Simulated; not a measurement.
Input, command and steps of a relaxation.

```yaml
crystal:
  lattice:
    - [7.5834086378, 0.0, 0.0]
    - [-3.7917043189, 6.5674245276, 0.0]
    - [0.0, 0.0, 5.2175844028]
  atoms:
    - { symbol: Ti, position: [0.3347787532, 0.6646846075, 0.0030948765] }
    - { symbol: Ti, position: [0.6672863386, 0.3332301326, 0.5024412211] }
    - { symbol: Ti, position: [0.6653410417, 0.3322454788, 0.0027030289] }
    - { symbol: Ti, position: [0.3306724799, 0.6634196973, 0.5005155788] }
    - { symbol: Ti, position: [0.2531336963, 0.0019918683, 0.2490196342] }
    - { symbol: Ge, position: [0.2504771132, 0.2460147341, 0.7543375406] }
    - { symbol: Ge, position: [0.0037276585, 0.2487467294, 0.2484213109] }
    - { symbol: Ti, position: [0.7474930805, 0.0004030834, 0.7507137871] }
    - { symbol: Ti, position: [0.7501711629, 0.7485284932, 0.2463541469] }
    - { symbol: Ti, position: [0.9990553383, 0.7533835468, 0.7494157538] }
    - { symbol: Ti, position: [0.6135737731, 0.0012912936, 0.2546253341] }
    - { symbol: Ge, position: [0.6155114244, 0.6102218468, 0.7472890057] }
    - { symbol: Ge, position: [0.006066022, 0.6150078513, 0.2556055246] }
    - { symbol: Ge, position: [0.3838000285, 0.9947508558, 0.7592667071] }
    - { symbol: Ti, position: [0.3848621894, 0.3907725273, 0.251813149] }
    - { symbol: Ge, position: [0.004679518, 0.3875250554, 0.7432124293] }
  symmetry: { detect: false }
basis:
  ecutwfc: 420
kpoints:
  mp_grid: { grid: [2, 2, 3], shift: [0.5, 0.5, 0.0] }
hamiltonian:
  xc: pbe
scf:
  occupations: { method: gaussian, width: 0.1 }
  lower_state_search: "off"
output:
  forces: true
  stress: true
  eigenvalues: true
relax:
  adjacent_minimum: "off"
  f_tol: 0.04
  max_steps: 50
  cell: { stress_tol: 0.3 }
```

```bash
dft run input.yaml --threads 4 --pin off --max-ram 9216MiB --backend cpu --events-out ev --progress --plain --runs-dir out
```

All numbers below come from an electronic-structure code, DFT PBE, scalar-relativistic, plane waves, PAW.

Of 44 frames 10 are shown, positions in Å and forces in eV/Å; the SCF threshold varies from step to step. Steps run on the plane waves of an earlier cell, with a Pulay correction in the pressure. The basis is chosen afresh for the last frame, the zero of the energies, and at times for earlier ones too; energy and pressure can step there, also at an unchanged geometry. Here that happened at step 40 (-4 meV/atom, 0.5 GPa); frames between the last choice of the basis and such a step carry an error that grows, as the cell changes, to that size.

```xyz
16
Lattice="7.5834 0.0000 0.0000 -3.7917 6.5674 0.0000 0.0000 0.0000 5.2176" Properties=species:S:1:pos:R:3:forces:R:3 pbc="T T T" step=1 free_energy_over_end_meV_per_atom=227.58 pressure_GPa=5.33
Ti    0.0185    4.3653    0.0161   -0.0209   -0.2143   -0.2276
Ti    3.7968    2.1885    2.6215    0.2289   -0.1449    0.0066
Ti    3.7858    2.1820    0.0141    0.4809    0.0759   -0.0545
Ti   -0.0079    4.3570    2.6115    0.1886    0.1529    0.2397
Ti    1.9121    0.0131    1.2993   -0.5744    0.1382    0.1226
Ge    0.9667    1.6157    3.9358    0.1662   -0.4818   -0.0164
Ge   -0.9149    1.6336    1.2962   -0.5686   -0.7317   -0.0854
Ti    5.6670    0.0026    3.9169    0.6785   -0.1426    0.1000
Ti    2.8507    4.9159    1.2854   -0.0067    0.2296    0.0537
Ti    4.7196    4.9478    3.9101    0.3680   -0.4598    0.0919
Ti    4.6481    0.0085    1.3285   -0.6323    0.3086   -0.1139
Ge    2.3539    4.0076    3.8990   -0.2449    0.2177    0.0113
Ge   -2.2859    4.0390    1.3336   -1.0285    0.5397   -0.2375
Ge   -0.8613    6.5330    3.9615    1.8545   -0.3756   -0.2735
Ti    1.4369    2.5664    1.3139    0.1568    0.2692    0.1083
Ge   -1.4339    2.5450    3.8778   -1.0462    0.6186    0.2748
16
Lattice="7.3932 -0.0629 0.0434 -3.7510 7.0502 -0.0145 0.0299 0.0057 5.1762" Properties=species:S:1:pos:R:3:forces:R:3 pbc="T T T" step=6 free_energy_over_end_meV_per_atom=127.61 pressure_GPa=0.93
Ti    0.0811    4.7225    0.0213   -0.1989    0.0223   -0.1749
Ti    3.7349    2.4037    2.6061    0.0782   -0.1059    0.0398
Ti    3.6193    2.4041    0.0381   -0.1261   -0.0138   -0.0276
Ti    0.0299    4.8571    2.5808   -0.2273    0.2776   -0.1240
Ti    1.2783    0.0567    1.2650    0.4441   -0.3415   -0.0840
Ge    1.2860    1.2314    3.9504   -0.4668    0.4244    0.0442
Ge   -1.1285    1.1639    1.2605    0.0222    0.1551   -0.1117
Ti    6.0393    0.1150    3.8816    0.0578   -0.1730   -0.0696
Ti    2.6390    5.2903    1.2758   -0.1500   -0.0013   -0.0113
Ti    4.7589    5.2096    3.8883    0.1862    0.2078    0.0323
Ti    4.0972   -0.0011    1.3293   -0.1915    0.0090    0.1836
Ge    2.3357    4.4191    3.8382   -0.0367   -0.0869   -0.1255
Ge   -2.3385    4.4465    1.2588    0.2658   -0.0630   -0.0215
Ge   -0.3268    7.0336    3.9312   -0.0655   -0.2802    0.0988
Ti    1.0302    2.6383    1.5519    0.0861    0.0383    0.4629
Ge   -1.3237    2.9053    3.8564    0.3221   -0.0692   -0.1113
16
Lattice="7.3947 -0.0839 0.2515 -3.7700 6.9675 -0.1257 0.1731 0.0000 5.2460" Properties=species:S:1:pos:R:3:forces:R:3 pbc="T T T" step=11 free_energy_over_end_meV_per_atom=101.79 pressure_GPa=0.29
Ti    0.1351    4.3945   -0.0254    0.0430   -0.1005    0.1022
Ti    3.8410    2.2956    2.7918   -0.0228    0.1480   -0.0830
Ti    3.3598    2.4241    0.1745    0.1245   -0.0828    0.0098
Ti    0.0446    4.8432    2.5669   -0.1764    0.0957   -0.0500
Ti    1.3964    0.0419    1.1791    0.0325   -0.1730    0.0657
Ge    1.3780    1.1581    4.0902    0.0382   -0.2061    0.1639
Ge   -1.0421    1.3004    1.0919    0.0862   -0.0732    0.0024
Ti    6.1513    0.1396    3.9429    0.0241    0.0085    0.0377
Ti    2.6373    5.1809    1.2453    0.0717    0.1029   -0.0037
Ti    4.8858    5.2040    3.9877    0.0392    0.0436    0.0063
Ti    4.1617   -0.0075    1.6356   -0.1839    0.1311   -0.1678
Ge    2.4661    4.4118    3.8017    0.0147   -0.0254   -0.0245
Ge   -2.3075    4.3476    1.1073   -0.0240    0.1039    0.0884
Ge   -0.2076    6.8506    4.2312   -0.0432    0.0631    0.0254
Ti    1.1044    2.6574    2.1074   -0.0242   -0.0397   -0.2556
Ge   -1.3084    2.8884    3.7773    0.0001    0.0040    0.0827
16
Lattice="7.3598 -0.2169 0.2758 -3.8678 7.0180 -0.1333 0.1898 0.0037 5.3211" Properties=species:S:1:pos:R:3:forces:R:3 pbc="T T T" step=15 free_energy_over_end_meV_per_atom=98.11 pressure_GPa=-0.04
Ti    0.0878    4.2876    0.0341   -0.0350   -0.0201   -0.0338
Ti    3.8152    2.3176    2.8205    0.1022    0.0326    0.0324
Ti    3.3150    2.3609    0.1872   -0.0402   -0.0154   -0.0140
Ti   -0.0501    4.8126    2.6433    0.0162   -0.1283    0.0117
Ti    1.3156    0.0780    1.1293   -0.0309    0.0648   -0.0361
Ge    1.4690    1.0219    3.9976    0.0035   -0.0401    0.0051
Ge   -1.0859    1.3126    1.1089    0.0095   -0.0173   -0.0016
Ti    6.1745    0.0356    4.0169    0.0132    0.0009    0.0026
Ti    2.5204    5.1336    1.2758    0.0157    0.0206    0.0101
Ti    4.8270    5.0781    4.0504   -0.0156    0.0230    0.0086
Ti    4.0124   -0.0465    1.7336   -0.0278    0.0496    0.0005
Ge    2.3888    4.3665    3.8629    0.0012    0.0111   -0.0152
Ge   -2.3739    4.4776    1.1125    0.0370   -0.0012    0.0091
Ge   -0.2575    6.8062    4.3601   -0.0380   -0.0060   -0.0252
Ti    1.0672    2.6474    2.1210    0.0215    0.0123    0.0676
Ge   -1.3409    2.8867    3.8961   -0.0327    0.0135   -0.0220
16
Lattice="7.2521 -0.5228 0.3588 -4.0788 7.3097 -0.2992 0.2469 -0.0952 5.3407" Properties=species:S:1:pos:R:3:forces:R:3 pbc="T T T" step=20 free_energy_over_end_meV_per_atom=78.29 pressure_GPa=-0.04
Ti   -0.0286    3.8751    0.0907   -0.0326   -0.0890    0.0031
Ti    3.7112    2.2980    2.6730    0.0618   -0.0197   -0.0865
Ti    3.1231    2.3758    0.0551   -0.0196    0.0604    0.0898
Ti   -0.0997    4.7860    2.6990    0.1125   -0.0293   -0.0713
Ti    1.1243    0.3390    0.9348    0.0007    0.0976    0.0584
Ge    1.6613    0.6989    3.6600    0.0466   -0.0494   -0.0882
Ge   -1.2776    1.3449    1.1571   -0.0434   -0.0661    0.0727
Ti    6.2811   -0.2661    4.1412   -0.0019   -0.0231   -0.0305
Ti    2.2878    5.1026    1.2162    0.0431    0.0097    0.0080
Ti    4.7242    4.8786    4.1259   -0.0333    0.0095    0.0609
Ti    3.6557   -0.4000    1.7925   -0.0239   -0.1120    0.0382
Ge    2.2663    4.3359    3.8724    0.0076    0.0023   -0.0300
Ge   -2.3858    4.9842    1.0859   -0.0301   -0.0941   -0.0312
Ge   -0.3612    6.9151    4.2589   -0.0221    0.0881   -0.0371
Ti    0.8561    2.6248    2.3477   -0.0432    0.1010   -0.0309
Ge   -1.4834    2.8853    3.7984   -0.0222    0.1144    0.0748
16
Lattice="7.3795 -0.5240 0.5489 -4.1435 7.3081 -0.7233 0.3776 -0.3566 5.2179" Properties=species:S:1:pos:R:3:forces:R:3 pbc="T T T" step=25 free_energy_over_end_meV_per_atom=50.31 pressure_GPa=-0.15
Ti    0.0714    3.2556   -0.0513   -0.0197    0.0074    0.0121
Ti    3.8056    2.0416    2.4599   -0.1384   -0.0524    0.0089
Ti    3.0779    2.5680   -0.0721   -0.1458   -0.0242   -0.0851
Ti    0.0257    4.7411    2.5208   -0.0083   -0.0562    0.0253
Ti    1.3680    0.2240    1.1409    0.0113   -0.0059    0.0038
Ge    1.5111    0.6926    3.8687   -0.0951    0.2939   -0.0204
Ge   -1.1411    1.0391    1.1893   -0.0047    0.0402    0.0317
Ti    6.3666   -0.2890    4.3215    0.0063   -0.0878   -0.0440
Ti    2.4458    5.0006    1.2498    0.0321   -0.0225    0.0093
Ti    4.8185    4.8243    3.8295   -0.0027    0.0045    0.0022
Ti    3.9869   -0.8379    1.2646    0.0931    0.0487    0.1481
Ge    2.2809    4.3456    3.8704   -0.0420   -0.0894    0.0495
Ge   -2.3145    4.7906    0.6332    0.0199    0.0265   -0.0248
Ge   -0.3929    7.0832    3.4114    0.0672   -0.0932   -0.0655
Ti    1.0104    2.5679    2.3245    0.1551   -0.0237   -0.0080
Ge   -1.5074    2.8761    3.4534    0.0718    0.0341   -0.0430
16
Lattice="7.3419 -0.5643 0.5902 -4.1596 7.4395 -0.7482 0.4061 -0.3600 5.1404" Properties=species:S:1:pos:R:3:forces:R:3 pbc="T T T" step=30 free_energy_over_end_meV_per_atom=43.89 pressure_GPa=-0.12
Ti   -0.1506    3.2970    0.0749    0.1800    0.0529   -0.0462
Ti    3.9118    1.8398    2.2188    0.0992   -0.0019   -0.0010
Ti    2.9883    2.6876   -0.2291   -0.0027    0.0039    0.0229
Ti    0.0116    4.8589    2.5562   -0.0755    0.0657    0.0188
Ti    1.4949    0.1590    1.2942   -0.0047    0.0059    0.0098
Ge    1.4125    0.7998    3.9985    0.0873   -0.0349    0.0181
Ge   -1.0241    0.9835    1.1554   -0.0172   -0.0529   -0.0529
Ti    6.2789   -0.2899    4.2588   -0.0884   -0.0121    0.0002
Ti    2.4970    5.0405    1.3585   -0.0543   -0.0095   -0.0104
Ti    4.6772    4.8952    3.7551   -0.0223    0.0890   -0.0033
Ti    4.0644   -0.9495    1.1976    0.0207   -0.0401   -0.0076
Ge    2.0750    4.5371    4.0317    0.0651   -0.1101   -0.0046
Ge   -2.3187    4.8768    0.5341    0.0279    0.0179   -0.0142
Ge   -0.5024    7.2190    3.2722   -0.1316    0.1629   -0.0358
Ti    1.2728    2.6636    2.2884   -0.1121   -0.1228    0.0776
Ge   -1.4522    2.9176    3.2203    0.0284   -0.0138    0.0284
16
Lattice="7.3878 -0.5545 0.3886 -4.1742 7.3807 -0.6059 0.2674 -0.3270 5.1373" Properties=species:S:1:pos:R:3:forces:R:3 pbc="T T T" step=34 free_energy_over_end_meV_per_atom=20.09 pressure_GPa=0.09
Ti    0.0606    3.3735    0.0610    0.0518   -0.1363    0.2711
Ti    4.3715    2.0741    1.9250    0.2310   -0.9035    0.1878
Ti    2.8813    2.5552   -0.2571   -0.0594    0.2097   -0.2792
Ti   -0.2360    4.8440    2.4743    0.1093   -0.1567    0.0493
Ti    1.6810    0.1645    1.5976   -0.0287    0.2131    0.0831
Ge    1.1337    0.6039    4.2963    0.1236    0.2402    0.0195
Ge   -0.9450    0.8738    1.0732    0.0687    0.2344   -0.1978
Ti    6.0764   -0.2085    3.8997    0.0015   -0.1287    0.2129
Ti    2.4415    4.8905    1.2773   -0.0133   -0.0895   -0.1303
Ti    4.5696    4.8663    3.7358    0.0277    0.0606   -0.0944
Ti    4.1757   -0.8677    0.8765   -0.1166   -0.0900   -0.1340
Ge    2.0061    4.5214    3.8546   -0.2096    0.0519    0.2125
Ge   -2.2910    4.9418    0.6670    0.0111    0.3890   -0.0607
Ge   -0.6435    7.3119    2.9266    0.0140    0.1649   -0.0195
Ti    0.9107    2.4972    2.4687   -0.2573   -0.0617    0.0039
Ge   -1.7091    2.9836    3.6697    0.0461    0.0029   -0.1242
16
Lattice="7.3788 -0.6209 0.2480 -4.2271 7.3423 -0.5288 0.1706 -0.3216 5.2184" Properties=species:S:1:pos:R:3:forces:R:3 pbc="T T T" step=39 free_energy_over_end_meV_per_atom=4.64 pressure_GPa=0.07
Ti    0.0390    3.2866    0.1275    0.0055    0.0030    0.0043
Ti    4.5097    1.8841    1.8054   -0.0044   -0.0008   -0.0056
Ti    2.9048    2.5775   -0.4018   -0.0083   -0.0002    0.0010
Ti   -0.3477    4.8088    2.4973    0.0002   -0.0054   -0.0016
Ti    1.6665    0.2573    1.6282   -0.0016    0.0036   -0.0050
Ge    1.1100    0.6128    4.3660    0.0071   -0.0004    0.0023
Ge   -0.9302    0.7712    1.0774   -0.0029   -0.0017    0.0011
Ti    6.0345   -0.2801    3.8399   -0.0022    0.0016    0.0028
Ti    2.3367    4.7191    1.3482    0.0077    0.0047   -0.0018
Ti    4.4441    4.7909    3.6740   -0.0005    0.0016   -0.0008
Ti    4.0791   -0.8958    0.7111   -0.0004   -0.0057   -0.0041
Ge    1.8366    4.4807    3.9632    0.0048   -0.0022    0.0024
Ge   -2.4098    4.9695    0.7240   -0.0054    0.0051    0.0004
Ge   -0.7222    7.2893    2.9292    0.0000   -0.0032    0.0019
Ti    0.6238    2.4574    2.5923   -0.0031   -0.0034   -0.0011
Ge   -1.8046    2.9990    3.7860    0.0034    0.0033    0.0039
16
Lattice="7.3926 -0.6615 0.2655 -4.2692 7.3970 -0.5709 0.1827 -0.3481 5.2123" Properties=species:S:1:pos:R:3:forces:R:3 pbc="T T T" step=44 free_energy_over_end_meV_per_atom=0.00 pressure_GPa=0.01
Ti    0.0260    3.2912    0.1137    0.0001    0.0005   -0.0072
Ti    4.5210    1.8573    1.7951   -0.0009   -0.0049    0.0030
Ti    2.8885    2.5879   -0.4050   -0.0021   -0.0038   -0.0052
Ti   -0.3646    4.8177    2.4774    0.0078   -0.0008   -0.0016
Ti    1.6806    0.2514    1.6136   -0.0007   -0.0013   -0.0063
Ge    1.1147    0.5916    4.3426   -0.0020   -0.0053    0.0000
Ge   -0.9304    0.7706    1.0647    0.0033    0.0020   -0.0022
Ti    6.0456   -0.3321    3.8415   -0.0012   -0.0007    0.0055
Ti    2.3183    4.7287    1.3305    0.0011    0.0084    0.0052
Ti    4.4375    4.7714    3.6627   -0.0105    0.0048    0.0006
Ti    4.0928   -0.9342    0.7290    0.0021    0.0061    0.0047
Ge    1.8262    4.4745    3.9429    0.0053    0.0057    0.0008
Ge   -2.4413    5.0019    0.7035    0.0006   -0.0053   -0.0023
Ge   -0.7536    7.3081    2.8924    0.0004   -0.0041    0.0033
Ti    0.6132    2.4537    2.5780   -0.0011   -0.0019   -0.0002
Ge   -1.8166    3.0014    3.7716   -0.0022    0.0007    0.0020
```

Time: 7.3 min on 4 threads of Intel(R) Xeon(R) Processor @ 2.70GHz, on a shared host, peak memory 1 GiB.

The k mesh is coarse.